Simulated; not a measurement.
Crystal: LuSi2Rh2.

```
Lu Rh Si
1.0
    -2.00250    2.00250    4.91500
     2.00250   -2.00250    4.91500
     2.00250    2.00250   -4.91500
Lu Rh Si
1 2 2
Direct
  0.00000 0.00000 0.00000
  0.25000 0.75000 0.50000
  0.75000 0.25000 0.50000
  0.63800 0.63800 0.00000
  0.36200 0.36200 0.00000
```

| Item | Value |
| --- | --- |
| Program | unnamed code |
| Task | relaxation of cell and atoms |
| Functional | PBE |
| Dispersion | D3(BJ) |
| Potentials or basis | built-in PAW |
| Cutoff | 420 eV (not typed: the program's choice for these potentials) |
| k mesh | 9 × 9 × 9 |
| Occupations | fermi-dirac, width 0.05 eV |
| Spin | no spin polarisation |

At the start: volume 15.77 Å³/atom.

Question: How do energy, volume and symmetry change on relaxing?

Answer: It ends after 6 steps and the volume is 15.60 Å³/atom (-1.1 %); space group I4/mmm (No. 139, to 0.05 Å).

The path:
| step | energy change (eV) | largest force (eV/Å) | volume (Å³) |
| --- | --- | --- | --- |
| 1 | 0.0000 | 3.4408 | 78.84 |
| 2 | -0.6142 | 0.1979 | 75.28 |
| 3 | -0.6361 | 0.1800 | 80.21 |
| 4 | -0.6718 | 0.0353 | 78.17 |
| 5 | -0.6723 | 0.0020 | 78.01 |
| 6 | -0.6718 | 0.0018 | 78.01 |

Final structure:
```cif
data_structure
_symmetry_space_group_name_H-M 'P 1'
_symmetry_Int_Tables_number 1
_cell_length_a 5.6580
_cell_length_b 5.6580
_cell_length_c 5.6580
_cell_angle_alpha 138.731
_cell_angle_beta 138.731
_cell_angle_gamma 59.785
_cell_volume 78.01
loop_
_atom_site_label
_atom_site_type_symbol
_atom_site_fract_x
_atom_site_fract_y
_atom_site_fract_z
_atom_site_occupancy
Lu1 Lu 0.00000 0.00000 0.00000 1
Rh1 Rh 0.25000 0.75000 0.50000 1
Rh2 Rh 0.75000 0.25000 0.50000 1
Si1 Si 0.61943 0.61943 0.00000 1
Si2 Si 0.38057 0.38057 0.00000 1
```

Caveat: the plane-wave basis is chosen anew once the cell has moved, so the energies of steps on either side of that aren't comparable.

Cost: the PBE+D3(BJ) cell relaxation behind this (5 atoms in its input) took 21 s (wall time) on 2 threads of Intel Xeon 6975P-C (Granite Rapids), with a peak memory of 0.58 GiB. The command was `dft run input.yaml --threads 2 --pin off --max-ram 5632MiB --backend cpu --events-out ev --progress --plain --runs-dir out`. The host was shared with other jobs. The program was a development build.
